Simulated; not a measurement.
# MgSe: from pressures at one cell to lattice constants

```cif
data_structure
_symmetry_space_group_name_H-M 'P 1'
_symmetry_Int_Tables_number 1
_cell_length_a 3.8661
_cell_length_b 3.8661
_cell_length_c 3.8661
_cell_angle_alpha 60.000
_cell_angle_beta 60.000
_cell_angle_gamma 60.000
_cell_volume 40.86
loop_
_atom_site_label
_atom_site_type_symbol
_atom_site_fract_x
_atom_site_fract_y
_atom_site_fract_z
_atom_site_occupancy
Mg1 Mg 0.00000 0.00000 0.00000 1
Se1 Se 0.50000 0.50000 0.50000 1
```

The runs use the primitive cell with vectors (0.000, 2.734, 2.734), (2.734, 0.000, 2.734), (2.734, 2.734, 0.000) Å, to which the k mesh refers.

The cell is the one relaxed in the Materials Project (mp-10760), not relaxed further here; entries there can be hypothetical.

All-electron LAPW, scalar-relativistic.

The runs use a Γ-centred 10×10×10 k mesh, Fermi–Dirac smearing of 0.01 eV, basis error target 1 meV/atom, no spin polarisation.

With r²SCAN, a Birch–Murnaghan fit over five volumes gives V0 = 20.48 Å³/atom, B0 = 66.3 GPa and B0′ = 4.08. At the listed cell (20.43 Å³/atom) the functionals give these pressures:

| functional | P (GPa) |
| --- | --- |
| r²SCAN | 0.15 |
| LDA | -2.64 |
| PBEsol | -0.63 |
| PBE | 1.41 |

Problem. Taking the stiffness at this cell, B = B0 + B0′P = 66.9 GPa, to hold for all functionals, estimate each one's zero-pressure volume for this shape.

Solution. Murnaghan's form from the cell, V0 = V (1 − B0′P/B)^(−1/B0′), gives LDA 19.70, PBEsol 20.24, PBE 20.89 Å³/atom, against 20.48 for r²SCAN; in length, LDA -1.3 %, PBEsol -0.4 %, PBE +0.7 % from r²SCAN. Each functional's own stiffness differs, by 20 to 30 % at times, and the shifts of volume are uncertain by as much.

Cost: 8 timed runs behind this (inputs of 2 atoms) took 7.4 to 12 s of wall time each (median 7.9 s), on one thread (processor not recorded). The program was a development build.
